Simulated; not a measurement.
**Relativity in RbCl**

```xyz
2
Lattice="3.9360 0.0000 0.0000 0.0000 3.9360 0.0000 0.0000 0.0000 3.9360" Properties=species:S:1:pos:R:3 pbc="T T T"
Rb    0.0000    0.0000    0.0000
Cl    1.9680    1.9680    1.9680
```

Atom numbers follow the list: Rb1, Cl2.

Conventional cell: a = 3.936 Å, b = 3.936 Å, c = 3.936 Å, α = 90.00°, β = 90.00°, γ = 90.00°. Around Rb (atom 1) lie 8 Cl at 3.41 Å. Cl (atom 2) has 8 Rb at 3.41 Å as nearest neighbours.

Structure from Materials Project entry mp-23299 (possibly hypothetical), not relaxed further.

One fixed cell is solved with r²SCAN by all-electron LAPW under different relativistic treatments. Pressure is positive in compression.

Numerical set-up: a Γ-centred 6×6×6 k mesh, Fermi–Dirac smearing of 0.03 eV, basis error target 1 meV/atom, no spin polarisation.

```csv
setting,P (GPa),gap on the k mesh (eV)
scalar-relativistic,-0.06,5.75
non-relativistic,0.08,5.98
"scalar-relativistic, point nuclei",-0.06,5.75
```

Cost: 3 timed runs behind this (inputs of 2 atoms) needed 5.9 to 12 s of wall time each, on one thread of Arm Neoverse V2 (where recorded). Some hosts were shared, and the program was a development build.
